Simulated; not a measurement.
This input for HgSe was spoiled on purpose:

```yaml
crystal:
  lattice:
    - [0.0, 2.18274311, 2.18274311]
    - [2.18274311, 0.0, 2.18274311]
    - [2.18274311, 2.18274311, 0.0]
  atoms:
    - { symbol: Hg, position: [0.0, 0.0, 0.0] }
    - { symbol: Se, position: [0.75, 0.75, 0.75] }
basis:
  ecutwfc: 420
  ecutrho_ratio: 4
kpoints:
  mp_grid: { grid: [10, 10, 10] }
hamiltonian:
  xc: pbe
scf:
  occupations: { method: gaussian, width: 0.05 }
  max_iter: 80
output:
  forces: true
  stress: true
magnetization:
  noncollinear: true
  spin_orbit: true
```

Launched as:
```sh
dft run input.yaml --threads 4 --pin off --max-ram 7168MiB --backend cpu --events-out ev --progress --plain --runs-dir out
```

Problem. What is wrong with it?

Solution. A lattice far too small. Against the sound input: crystal.lattice: changed (the cap on iterations is only a precaution).

What the program printed:

```
SCF iter   1: F=—  HF=-19295.247228 eV  |F-HF|=—  |Δ(HF+E_count)|=         —  Δρ=7.78e-2  dr2=5.57e-1  dr2_m=0.00e0 (ungated)  |M|=0.00e0 ∫|m|=0.00e0 μB
SCF iter   2: F=—  HF=-19295.081683 eV  |F-HF|=—  |Δ(HF+E_count)|=   1.66e-1  Δρ=5.84e-2  dr2=3.14e-1  dr2_m=0.00e0 (ungated)  |M|=0.00e0 ∫|m|=0.00e0 μB
SCF iter   3: F=—  HF=-19294.992176 eV  |F-HF|=—  |Δ(HF+E_count)|=   8.95e-2  Δρ=1.66e-2  dr2=3.20e-2  dr2_m=0.00e0 (ungated)  |M|=0.00e0 ∫|m|=0.00e0 μB
SCF iter   4: F=—  HF=-19294.986364 eV  |F-HF|=—  |Δ(HF+E_count)|=   5.81e-3  Δρ=3.20e-3  dr2=1.78e-3  dr2_m=0.00e0 (ungated)  |M|=0.00e0 ∫|m|=0.00e0 μB
SCF iter   5: F=—  HF=-19294.986367 eV  |F-HF|=—  |Δ(HF+E_count)|=   2.40e-6  Δρ=8.16e-4  dr2=1.48e-4  dr2_m=0.00e0 (ungated)  |M|=0.00e0 ∫|m|=0.00e0 μB
SCF iter   6: F=—  HF=-19294.986375 eV  |F-HF|=—  |Δ(HF+E_count)|=   8.67e-6  Δρ=2.37e-4  dr2=8.56e-6  dr2_m=0.00e0 (ungated)  |M|=0.00e0 ∫|m|=0.00e0 μB
SCF iter   7: F=—  HF=-19294.986381 eV  |F-HF|=—  |Δ(HF+E_count)|=   5.96e-6  Δρ=3.26e-5  dr2=1.25e-7  dr2_m=0.00e0 (ungated)  |M|=0.00e0 ∫|m|=0.00e0 μB
SCF iter   8: F=-19294.986381 eV  HF=-19294.986381 eV  |F-HF|=5.16e-9  |Δ(HF+E_count)|=   8.27e-8  Δρ=7.05e-6  dr2=7.94e-9  dr2_m=0.00e0 (ungated)  |M|=0.00e0 ∫|m|=0.00e0 μB
```

```
SCF 1 converged in 8 iterations: F = -19294.986381 eV  dr2 = 7.94e-9
SCF converged after 8 iterations
Magnetization: |M| = 0.0000 μB,  M = (+0.0000, +0.0000, +0.0000) μB
Absolute magnetization: 0.0000 μB (∫|m|)
  site 0: m = (+0.0000, +0.0000, +0.0000) μB, |m| = 0.0000 μB  (R = 0.78 Å)
  site 1: m = (+0.0000, +0.0000, +0.0000) μB, |m| = 0.0000 μB  (R = 0.78 Å)
Free energy (F): -19294.986381 eV
E sigma→0 (E₀):  -19294.985961 eV
Entropy (-TS):   -0.000841 eV (-0.421 meV/atom)
Fermi energy:    36.853200 eV
--- Forces (eV/Å), atoms counted from 1 ---
  atom   1  Hg     0.00000000     0.00000000     0.00000000
  atom   2  Se     0.00000000     0.00000000     0.00000000
--- Stress (GPa, compression-positive) ---
      634.706952       0.000000       0.000000
        0.000000     634.706952       0.000000
        0.000000       0.000000     634.706952
  P = ⅓ Tr σ = 634.7070 GPa (6347.070 kbar)
```

The run converged all the same; its pressure of 635 GPa shows the fault against the sound run's. Its energy lies 14389 meV/atom from the sound one. Run time: 2.7 s on 4 threads of Arm Neoverse V2, with other jobs on the host, peak memory 0.48 GiB. The run before the change (PBE with spin–orbit coupling, 420 eV, 10×10×10 mesh) gave:

| run | P (GPa) | gap on the mesh (eV) | cell moment (μB) | largest force component (eV/Å) |
| --- | --- | --- | --- | --- |
| sound | 0.0 | 0 (bands touch) | 0.00 (no moment typed) | 0.000 |
| spoiled | 634.7 | metal | 0.00 (no moment typed) | 0.000 |

The chain of runs began from a cell as deposited in COD, expanded in volume.

Of that run: At this volume the filled and empty bands only touch, so this is a zero-gap semimetal rather than a metal, and a semilocal functional can cause such a touching.
